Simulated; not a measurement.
CuI: clamped-ion strain scan

The calculation used DFT PBE, scalar-relativistic, plane waves, PAW. The runs took a 420 eV cutoff, a Γ-centred 14×14×14 mesh and Gaussian smearing (0.15 eV). No spin polarisation. Energies are free energies at this smearing, counted from the undisturbed cell; pressure is positive in compression.

The undisturbed cell (as given, not relaxed at this level; it stands at 0.3 GPa; this rock-salt form isn't the usual structure):

```
Cu I
1.0
     0.00000    2.86209    2.86209
     2.86209    0.00000    2.86209
     2.86209    2.86209    0.00000
Cu I
1 1
Cartesian
  0.0000 0.0000 0.0000
  2.8621 2.8621 2.8621
```

The cell is strained by ε times the Voigt pattern (0, 0, 0, 1, 0, 0) (xx, yy, zz, yz, xz, xy; engineering shear) with fractional coordinates fixed. The cell is metallic on the mesh throughout.

| ε | ΔE (meV/atom) |
| --- | --- |
| -0.0600 | 5.2 |
| -0.0300 | 1.3 |
| 0.0000 | 0.0 |
| 0.0150 | 0.3 |
| 0.0450 | 2.9 |
| 0.0525 | 4.0 |

Question: Predict the pressure (GPa) at each point.

Answer:
```
      ε  pressure (GPa)
-0.0600             0.3
-0.0300             0.3
 0.0000             0.3
 0.0150             0.3
 0.0450             0.3
 0.0525             0.3
```

Time and hardware: 6 of the runs behind this (PBE single point; inputs of 2 atoms) took 3.9 to 16 s of wall time each (median 14 s), on one thread (processor not recorded). The program was a development build.
